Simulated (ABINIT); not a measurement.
**ZrS: single point with LDA**

ZrS:

```
Zr S
1.0
     0.00000    2.62500    2.62500
     2.62500    0.00000    2.62500
     2.62500    2.62500    0.00000
Zr S
1 1
Direct
  0.00000 0.00000 0.00000
  0.50000 0.50000 0.50000
```

```json
{"Program": "ABINIT 10.8.3 (patched build)", "Task": "single point", "Functional": "LDA", "Potentials or basis": "JTH PAW LDA v2.0", "Cutoff": "544 eV", "k mesh": "7 × 7 × 7", "Occupations": "fermi-dirac, width 0.05 eV", "Spin": "no spin polarisation"}
```

```
Pressure                                              : -9.2 GPa
Band gap on the k mesh                                : none (metal or under the smearing width)
Valence electrons inside the program's atomic spheres : Zr 9.06; S 3.68
```

Levels at points of the mesh, in eV from the Fermi level:
| k point | band 5 | band 6 | band 7 | band 8 | band 9 | band 10 | band 11 | band 12 | band 13 |
| --- | --- | --- | --- | --- | --- | --- | --- | --- | --- |
| (0.00, 0.00, 0.00) | -15.73 | -3.45 | -3.45 | -3.45 | -1.35 | -1.35 | -1.35 | -0.68 | -0.68 |

Run time: 6.9 s on 1 thread of Arm Neoverse V2, with other jobs on the host, peak memory 0.11 GiB.
